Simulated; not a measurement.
# One relaxed cell of AuBr at several levels

A database entry relaxed whole under r2SCAN at zero pressure (I4_1/amd, No. 141):

```
Au Br
1.0
    -3.57728    3.57728    4.60098
     3.57728   -3.57728    4.60098
     3.57728    3.57728   -4.60098
Au Br
4 4
Direct
  0.87500 0.12500 0.75000
  0.87500 0.62500 0.75000
  0.37500 0.12500 0.25000
  0.87500 0.12500 0.25000
  0.30296 0.30296 0.00000
  0.05296 0.55296 0.50000
  0.44704 0.94704 0.50000
  0.69704 0.69704 0.00000
```

Its volume is 29.44 Å³ an atom, +5.7 % against the entry's 27.85, a cell as deposited in COD (1978).

Single points on this cell with plane-wave PAW DFT (r2SCAN 500 eV, hybrids 420 eV; fermi-dirac occupations of width 0.020 eV; no moments): r2SCAN on a 6×6×6 Γ-centred mesh; r2SCAN with spin-orbit coupling on a 4×4×4 Γ-centred mesh; HSE06 on a 4×4×4 Γ-centred mesh; PBE0 on a 4×4×4 Γ-centred mesh.

Problem. What does each level give for gap and charges?

Solution. The runs give:

```tsv
level	gap (eV), or kind	pressure (GPa)	Bader charge of Au (e)	Bader charge of Br (e)
r2SCAN	2.37	0.0	+0.20	-0.20
r2SCAN with spin-orbit coupling	2.09	-0.3	+0.19	-0.19
HSE06	2.86	0.8	+0.21	-0.21
PBE0	3.49	0.7	+0.21	-0.21
```

Under r2SCAN the gap is 2.37 eV, over mesh and band path. HSE06 moves it by +0.49 eV and PBE0 by +1.12 eV; PBE0 keeps its exact exchange at long range, which widens the gap over HSE06's by 0.63 eV on their common mesh. Spin-orbit coupling moves the r2SCAN gap by -0.28 eV, which the hybrid values lack.

Caveats: the relaxation kept the start's symmetry; HSE06 is read on its mesh and at the zone's corners, PBE0 on its mesh alone; hybrid pressures are good to a few tenths of a GPa; no dispersion correction, so weakly bound layers or chains stand too far apart and gaps read wide; pressure is positive in compression.

Time and hardware: 5 timed runs behind this (inputs of 8 atoms) took 48 s to 3.5 min of wall time each (median 92 s), on 2 threads of AMD EPYC 9R45 (Zen 5). Launch command: `dft run input.yaml --threads 2 --pin off --max-ram 5632MiB --backend cpu --events-out ev --progress --plain --runs-dir out`. The hosts were shared with other jobs. The program was a development build.
